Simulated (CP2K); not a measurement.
# TiAu under changes of volume

One of the cells (17.228 Å³/atom); the others are scaled copies at fixed shape and fractional positions:

```
CELL_PARAMETERS angstrom
3.25400 0.00000 0.00000
0.00000 3.25400 0.00000
0.00000 0.00000 3.25400
ATOMIC_POSITIONS crystal
Au 0.00000 0.00000 0.00000
Ti 0.50000 0.50000 0.50000
```

Measurements of this composition are mostly on another form, of space group No. 51.

* Program: CP2K 2026.2
* Functional: PBEsol
* Potentials or basis: POTENTIAL_UZH Au GTH-PBE-q11, Ti GTH-PBE-q12; TZVP-MOLOPT-PBE-GTH basis
* Density cutoff: 6803 eV
* k mesh: 8 × 8 × 8
* Occupations: fermi-dirac, width 0.1 eV
* Spin: no spin polarisation

```csv
volume (Å³/atom),energy over the lowest point (meV/atom),pressure (GPa)
16.194,18.61,8.4
16.538,5.35,4.5
16.883,0.00,1.1
17.228,1.69,-2.0
17.572,9.64,-4.8
17.917,23.15,-7.2
18.261,?,?
```

Q: What does the run at 18.261 Å³/atom give?

A: Energy over the lowest point 41.60 meV/atom; pressure -9.4 GPa.

Worked out: A Birch-Murnaghan fit of order 3 (a polynomial in V^(-2/3)) to the other rows has its minimum at 16.97 Å³/atom with B0 = V·E''(V) = 156 GPa and B' = 4.9. It gives 41.55 meV/atom at 18.261 Å³/atom, against the run's 41.60, and -dE/dV = -9.6 GPa, against -9.4.

Energies are extrapolated to zero smearing.

Caveats: with these potentials and basis sets, volumes of gold and of layered tellurides can stand 1.5 % and more from those of plane-wave programs; the potentials were made for another functional, which shifts forces and pressure; the basis of atomic orbitals isn't converged, which shifts pressures, moduli and gaps.

Timing: 7 timed runs behind this (PBEsol single point; inputs of 2 atoms) took 52 to 78 s of wall time each (median 75 s), on one thread of Intel Xeon 6975P-C (Granite Rapids). Launch command: `OMP_NUM_THREADS=1 cp2k.psmp -i tiau_eos.inp -o tiau_eos.out`. The hosts were shared with other jobs, which can slow a run.
